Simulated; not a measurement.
# YTiGe: do energies and stresses tell the same story?

Method: DFT PBEsol, scalar-relativistic, plane waves, PAW.

Settings: cutoff 420 eV, Γ-centred mesh 12×12×12 on the computed 6-atom cell, Gaussian smearing of 0.10 eV; no spin polarisation.

Relaxed cell: I4/mmm, a = 3.990 Å, b = 3.990 Å, c = 15.307 Å, α = 90.00°, β = 90.00°, γ = 90.00°, 6 atoms in the primitive cell. Whether it is the stable form of this composition wasn't checked.

Energies at zero smearing and pressures from the stress tensor, at volumes with shape and atoms relaxed:
```
V (Å³/atom) E − E(first) (meV/atom) P (GPa)
     19.093                     0.00     6.32
     19.702                   -17.32     2.92
     20.311                   -22.72     0.00
     20.921                   -17.92    -2.50
     21.530                    -4.41    -4.62
```

Check P = −dE/dV between neighbouring volumes, and get the bulk modulus from the pressures alone.

With 1 eV/Å³ = 160.2 GPa:
```json
{"middle V (Å³/atom)": "19.397", "−ΔE/ΔV (GPa)": "4.554", "mean P (GPa)": "4.615"}
{"middle V (Å³/atom)": "20.007", "−ΔE/ΔV (GPa)": "1.420", "mean P (GPa)": "1.455"}
{"middle V (Å³/atom)": "20.616", "−ΔE/ΔV (GPa)": "-1.264", "mean P (GPa)": "-1.251"}
{"middle V (Å³/atom)": "21.225", "−ΔE/ΔV (GPa)": "-3.551", "mean P (GPa)": "-3.558"}
```

The two differ by 0.06 GPa at most. The mean of two end pressures misses the average over a step by about ΔV² P″/12, up to 0.04 GPa here; with that taken off 0.03 GPa remains. The stress is the derivative of the free energy, not of the energy at zero smearing, and with free energies 0.00 GPa remains. Around V = 20.311 Å³/atom, the two neighbours give B = −V ΔP/ΔV = 20.311 × 5.41 / 1.219 = 90.2 GPa, against B0 = 89.1 GPa from the Birch–Murnaghan fit of the energies.

Spin polarisation was left out, and a magnetic state may lie lower.

Wall times with 6 atoms in the input, where recorded: PBEsol single point, 3.6 min; PBEsol cell relaxation, 3.8 min; PBEsol fixed-volume relaxation (4 runs), 3.5 to 4.2 min each. They ran on one thread of Arm Neoverse V1 or Arm Neoverse V2. Launch command: `dft run input.yaml --threads 1 --pin off --max-ram 2560MiB --backend cpu --events-out ev --progress --plain --runs-dir out`. Each time covers all that its run computed. The hosts were shared, so the times are rough. The program was a development build.
